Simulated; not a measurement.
## LuNi2B2C

Level of theory: DFT, r²SCAN, scalar-relativistic, collinear spin; plane waves to 500 eV with PAW datasets, 12×12×12 k-mesh, Gaussian smearing of 0.05 eV; PAW files: the program's generated set soft_2.

```
B C Lu Ni
1.0
    -1.72022    1.72022    5.27106
     1.72022   -1.72022    5.27106
     1.72022    1.72022   -5.27106
B C Lu Ni
2 1 1 2
Direct
  0.35874 0.35874 0.00000
  0.64126 0.64126 0.00000
  0.50000 0.50000 0.00000
  0.00000 0.00000 0.00000
  0.75000 0.25000 0.50000
  0.25000 0.75000 0.50000
```

The chain of runs began from a structure of the Materials Project database, expanded in volume; all values here are this work's own. Such entries can be computed or ordered models and not known phases.

Magnetic state: non-magnetic, site spin moments none.

The run above is the reference. The same cell was run again with other input settings; several of them aren't fit for production, so the rows show the settings' effect and aren't properties of the material.

```tsv
keys changed	outcome	ΔE (meV/atom)	P (GPa)	gap on the mesh (eV)	cell moment (μB)	largest force component (eV/Å)	SCF iterations	rough core-seconds	new warnings
none (reference)	converged	0.0	0.0	metal	0.00	0.001	–	–	–
scf.mixing.preconditioner: "none"	converged	0.0	0.0	metal	0.00	0.001	22	300	–
```

ΔE is the energy with the smearing extrapolated to zero. It is left out where the change alters the Hamiltonian or the spin treatment. The varied runs start from atomic densities (corrected by the program's trained start where that serves), with the default search for lower states unless a row changes it.

What happens with these changes: scf.occupations.method: "gaussian" → "fermi_dirac"; scf.occupations.width: 0.05 → 0.01?

outcome converged, ΔE (meV/atom) 0.0, P (GPa) 0.0, gap on the mesh (eV) metal, cell moment (μB) 0.00, largest force component (eV/Å) 0.002, SCF iterations 27, rough core-seconds 500.

Changing scf.mixing.preconditioner only steers the path to self-consistency, so the energy stays within 0.5 meV/atom.

1 further run (cut off, refused for memory, with changed atoms or starts, or in doubt) is left out.

Of the reference: These numbers lack spin–orbit coupling. The starting moments died out; a magnetic state reached from other starts isn't excluded.

Hardware for the timed run behind this: 4 threads of Arm Neoverse V2. The host was shared with other jobs. The program was a development build.
